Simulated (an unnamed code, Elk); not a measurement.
## Band structure of In

```xyz
1
Lattice="-1.6261 1.6261 2.4739 1.6261 -1.6261 2.4739 1.6261 1.6261 -2.4739" Properties=species:S:1:pos:R:3 pbc="T T T"
In    0.0000    0.0000    0.0000
```

Conventional cell: a = 3.252 Å, b = 3.252 Å, c = 4.948 Å, α = 90.00°, β = 90.00°, γ = 90.00°. Around In (atom 1) lie 12 In at 3.25 to 3.38 Å.

The cell is COD entry 9017523, as deposited and not checked against the literature; nothing was relaxed.

Spin–orbit coupling is left out, though it moves levels of the heavy atoms by tenths of an eV or more.

The calculation used DFT, PBE, all-electron APW+lo, Dirac cores, scalar-relativistic bands (Elk 11.2.3 with local patches).

The runs use a Γ-centred 12×12×12 k mesh, Fermi–Dirac smearing of 0.0544 eV, R·Kmax = 8 on the mean sphere radius, lmax = 10, no spin polarisation; the unnamed code's LAPW agrees with Elk's plain run of this crystal in finding no gap (where the two part, Elk's levels and gaps are left out).

Points in fractions of the reciprocal vectors of this cell: Γ (0, 0, 0), X (0, 0, 0.5), P (0.25, 0.25, 0.25), N (0, 0.5, 0), M (0.5, 0.5, -0.5), S (0.358, 0.642, -0.358), S0 (-0.358, 0.358, 0.358). The path joins them by straight lines in the order Γ–X–P–N–Γ–M–S–S0–Γ; legs that retrace an earlier one aren't tabulated. Energies are in eV from the Fermi level.

Metal or insulator at this level of theory?

No gap opens: metallic or semimetallic.

Tabulate bands 5 to 12, counted from the lowest band of the run, along the path.


| k (1/Å) | point | band 5 | band 6 | band 7 | band 8 | band 9 | band 10 | band 11 | band 12 |
| --- | --- | --- | --- | --- | --- | --- | --- | --- | --- |
| 0.00 | Γ | -14.57 | -14.57 | -14.50 | -14.39 | -9.53 | 10.60 | 10.60 | 10.76 |
| 0.23 |  | -14.59 | -14.55 | -14.48 | -14.40 | -9.32 | 9.37 | 9.56 | 9.86 |
| 0.46 |  | -14.57 | -14.51 | -14.49 | -14.41 | -8.68 | 7.50 | 7.75 | 8.41 |
| 0.68 |  | -14.56 | -14.45 | -14.43 | -14.38 | -7.60 | 5.86 | 6.17 | 6.54 |
| 0.91 |  | -14.64 | -14.36 | -14.34 | -14.32 | -6.08 | 3.81 | 4.60 | 4.97 |
| 1.14 |  | -14.71 | -14.31 | -14.30 | -14.23 | -4.14 | 0.89 | 3.81 | 4.22 |
| 1.37 | X | -14.74 | -14.30 | -14.28 | -14.20 | -1.95 | -1.64 | 3.54 | 3.97 |
| 1.58 |  | -14.72 | -14.32 | -14.32 | -14.19 | -1.73 | -1.56 | 2.69 | 3.19 |
| 1.79 |  | -14.67 | -14.43 | -14.36 | -14.19 | -1.36 | -1.08 | 1.26 | 2.17 |
| 2.00 | P | -14.56 | -14.56 | -14.38 | -14.19 | -1.23 | -0.06 | -0.06 | 1.74 |
| 2.24 |  | -14.58 | -14.52 | -14.39 | -14.23 | -2.38 | -1.08 | 1.63 | 3.12 |
| 2.48 |  | -14.61 | -14.47 | -14.43 | -14.27 | -3.47 | -2.29 | 4.24 | 5.33 |
| 2.73 |  | -14.60 | -14.57 | -14.34 | -14.27 | -4.09 | -3.09 | 7.18 | 7.21 |
| 2.97 | N | -14.64 | -14.56 | -14.30 | -14.26 | -4.30 | -3.37 | 7.58 | 9.20 |
| 3.20 |  | -14.64 | -14.55 | -14.32 | -14.29 | -5.94 | -1.29 | 7.78 | 9.27 |
| 3.43 |  | -14.61 | -14.53 | -14.37 | -14.36 | -7.52 | 1.58 | 8.36 | 9.47 |
| 3.66 |  | -14.59 | -14.53 | -14.45 | -14.40 | -8.65 | 4.82 | 9.22 | 9.85 |
| 3.89 |  | -14.57 | -14.56 | -14.49 | -14.39 | -9.31 | 8.28 | 10.18 | 10.33 |
| 4.12 | Γ | -14.57 | -14.57 | -14.50 | -14.39 | -9.53 | 10.60 | 10.60 | 10.76 |
| 4.33 |  | -14.55 | -14.55 | -14.50 | -14.38 | -9.35 | 9.63 | 9.63 | 10.06 |
| 4.55 |  | -14.54 | -14.50 | -14.50 | -14.36 | -8.79 | 8.08 | 8.08 | 8.10 |
| 4.76 |  | -14.60 | -14.42 | -14.42 | -14.34 | -7.86 | 5.22 | 6.69 | 6.69 |
| 4.97 |  | -14.66 | -14.34 | -14.34 | -14.31 | -6.54 | 2.30 | 5.63 | 5.63 |
| 5.18 |  | -14.72 | -14.30 | -14.28 | -14.28 | -4.85 | -0.40 | 4.97 | 4.97 |
| 5.39 | M | -14.74 | -14.29 | -14.26 | -14.26 | -2.91 | -2.66 | 4.75 | 4.75 |
| 5.58 |  | -14.72 | -14.30 | -14.28 | -14.26 | -2.82 | -2.50 | 3.31 | 4.91 |
| 5.76 |  | -14.65 | -14.34 | -14.33 | -14.28 | -2.58 | -2.00 | 1.15 | 5.39 |
| 5.94 | S | -14.55 | -14.42 | -14.38 | -14.31 | -2.50 | -1.20 | -0.51 | 6.17 |
| 6.19 |  | -14.55 | -14.45 | -14.41 | -14.31 | -3.41 | -2.16 | 1.78 | 7.11 |
| 6.45 |  | -14.63 | -14.53 | -14.31 | -14.31 | -4.08 | -3.05 | 5.13 | 8.39 |
| 6.70 |  | -14.64 | -14.56 | -14.30 | -14.26 | -4.30 | -3.37 | 7.58 | 9.20 |
| 6.95 |  | -14.63 | -14.53 | -14.31 | -14.31 | -4.08 | -3.05 | 5.13 | 8.39 |
| 7.21 |  | -14.55 | -14.45 | -14.41 | -14.31 | -3.41 | -2.16 | 1.78 | 7.11 |
| 7.46 | S0 | -14.55 | -14.42 | -14.38 | -14.31 | -2.50 | -1.20 | -0.51 | 6.17 |
| 7.69 |  | -14.53 | -14.44 | -14.42 | -14.36 | -4.04 | -0.26 | 0.19 | 7.51 |
| 7.92 |  | -14.59 | -14.46 | -14.41 | -14.35 | -5.97 | 1.26 | 1.97 | 9.15 |
| 8.15 |  | -14.61 | -14.47 | -14.46 | -14.37 | -7.53 | 3.35 | 4.09 | 10.74 |
| 8.38 |  | -14.61 | -14.52 | -14.44 | -14.43 | -8.65 | 5.89 | 6.51 | 11.20 |
| 8.61 |  | -14.58 | -14.56 | -14.48 | -14.40 | -9.32 | 8.69 | 9.13 | 10.81 |
| 8.84 | Γ | -14.57 | -14.57 | -14.50 | -14.39 | -9.53 | 10.60 | 10.60 | 10.76 |

Wall times: unnamed code, 22 s, on one thread (processor not recorded). The unnamed code was a development build.
